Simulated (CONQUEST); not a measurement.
Crystal: KBr.

```
Br K
1.0
     4.66690    0.00000    0.00000
     0.00000    4.66690    0.00000
     0.00000    0.00000    6.60000
Br K
2 2
Direct
  0.00000 0.00000 0.50000
  0.50000 0.50000 0.00000
  0.00000 0.00000 0.00000
  0.50000 0.50000 0.50000
```

* Program: CONQUEST 1.3
* Task: single point
* Functional: PBE
* Potentials or basis: PseudoDojo NC PBE, DZP, grid cutoff 120 Ha
* k mesh: 6 × 6 × 4
* Occupations: fermi-dirac, width 0.05 eV
* Spin: no spin polarisation

On this cell: pressure 0.7 GPa; largest force zero by symmetry; band gap on the k mesh 4.54 eV.

The same run follows on a disturbed copy (atoms moved at random, drawn with an rms of 0.05 Å):

```
Br K
1.0
     4.66690    0.00000    0.00000
     0.00000    4.66690    0.00000
     0.00000    0.00000    6.60000
Br K
2 2
Direct
  0.00636 0.99657 0.50156
  0.50636 0.49657 0.00156
  0.49962 0.49177 0.50496
  0.99962 0.99177 0.00496
```

**Question.** What does the disturbed cell give?

**Answer.** The energy moves by +0.6 meV/atom; pressure 0.7 GPa; largest force 0.063 eV/Å; band gap on the k mesh 4.54 eV.

Forces in eV/Å, atoms in the order of the input:
```
Br  -0.037 -0.028  0.041
Br  -0.037 -0.028  0.041
K    0.044  0.037 -0.026
K    0.044  0.037 -0.026
```

The forces don't sum to zero, so they hold noise of the program's grid.

Caveats: the box holds several primitive cells, so bands are folded and the points are those of the box's own zone; the basis of atomic orbitals isn't converged, which shifts pressures, moduli and gaps; the run breaks the cell's symmetry a little (some runs).

A k mesh can miss the band edges.

Of two timed runs behind this (PBE single point), the shorter took 83 s of wall time and the longer 93 s, on one thread of Intel Xeon Platinum 8375C (Ice Lake). Launch command: `Conquest`. The hosts were shared with other jobs.
